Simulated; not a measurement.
Energy ranking of AgB2 structures

These are results of an electronic-structure code, DFT PBE, scalar-relativistic, plane waves, PAW, not measurements. Settings: cutoff 420 eV, Γ-centred meshes no coarser than 0.19 Å⁻¹ for metals and 0.3 Å⁻¹ for insulators (2π included), Gaussian smearing.

All energies are static (0 K, no zero-point motion). The comparison covers the computed candidates alone. For metals, differences of a few meV/atom aren't resolved. No run is spin-polarised.

| # | started from | space group | atoms | V (Å³/atom) | ΔE (meV/atom) | gap on mesh (eV) |
| --- | --- | --- | --- | --- | --- | --- |
| 1 | database cell | P6/mmm (No. 191) | 3 | 10.7 | 0 | 0.00 |
| 2 | MoSi2 (C11b) type | I4/mmm (No. 139) | 3 | 11.4 | 651 | 0.00 |

The lowest structure: Space group P6/mmm (No. 191), hexagonal, a = 3.022 Å, c = 4.058 Å. Ag is coordinated by 12 B at 2.68 Å and 6 Ag at 3.02 Å; B is coordinated by 3 B at 1.74 Å. Its energy against the elements is 0.52 eV/atom, so it is unstable even against them. Energies over the elements count from the lowest elemental structures computed at the same level, with no empirical corrections.

```xyz
3
Lattice="3.0223 0.0000 0.0000 -1.5112 2.6174 0.0000 0.0000 0.0000 4.0580" Properties=species:S:1:pos:R:3 pbc="T T T"
Ag    0.0000    0.0000    0.0000
B     0.0000    1.7449    2.0290
B     1.5112    0.8725    2.0290
```

The second: Space group I4/mmm (No. 139), tetragonal, a = 3.396 Å, c = 5.928 Å. Ag is coordinated by 2 B at 2.15 Å and 8 B at 2.53 Å; around B lie 1 B at 1.62 Å.

Run times: 8 of the runs behind this took 0.82 to 79 s of wall time each (median 26 s), on 1 to 8 threads of various Arm Neoverse and Intel Xeon processors (where recorded). Launch command of the longest: `dft run input.yaml --threads 1 --pin off --max-ram 2560MiB --backend cpu --events-out ev --progress --plain --runs-dir out`. Some hosts were shared, and the program was a development build.
